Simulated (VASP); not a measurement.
## SnS: single point with PBE

The system is SnS.

```
Sn S
1.0
     0.00000    2.90000    2.90000
     2.90000    0.00000    2.90000
     2.90000    2.90000    0.00000
Sn S
1 1
Direct
  0.50000 0.50000 0.50000
  0.00000 0.00000 0.00000
```

Measurements of this composition are mostly on another form, of space group No. 62.

- Program: VASP 6.6.1
- Task: single point
- Functional: PBE
- Potentials or basis: VASP PAW PBE potentials, release 64 (Sn_d, S)
- Cutoff: 520 eV
- k mesh: 8 × 8 × 8
- Occupations: fermi-dirac, width 0.05 eV
- Spin: no spin polarisation
- Dipole correction: no
- Further INCAR settings: ALGO = Fast; EDIFF = 1e-06; NBANDS = 17

```
Pressure               : 1.3 GPa
Band gap on the k mesh : 0.63 eV, direct
```

Levels at points of the mesh, in eV from the valence-band top:
| k point | band 7 | band 8 | band 9 | band 10 | band 11 | band 12 | band 13 | band 14 |
| --- | --- | --- | --- | --- | --- | --- | --- | --- |
| (0.00, 0.00, 0.00) | -4.83 | -2.61 | -2.61 | -2.61 | 4.81 | 4.81 | 4.81 | 5.95 |
| (0.50, 0.00, 0.00) | -8.28 | -2.40 | -2.40 | 0.00 | 0.63 | 1.44 | 1.44 | 8.31 |
| (0.50, 0.50, 0.00) | -5.87 | -5.86 | -4.00 | -4.00 | 3.01 | 5.44 | 5.44 | 5.52 |

It took 16 s on 1 thread of Intel(R) Xeon(R) Platinum 8488C (Sapphire Rapids), with other jobs on the host, peak memory 0.18 GiB.

Caveat: spin-orbit coupling is left out, which moves the levels of the heavy elements. A k mesh can miss the band edges.
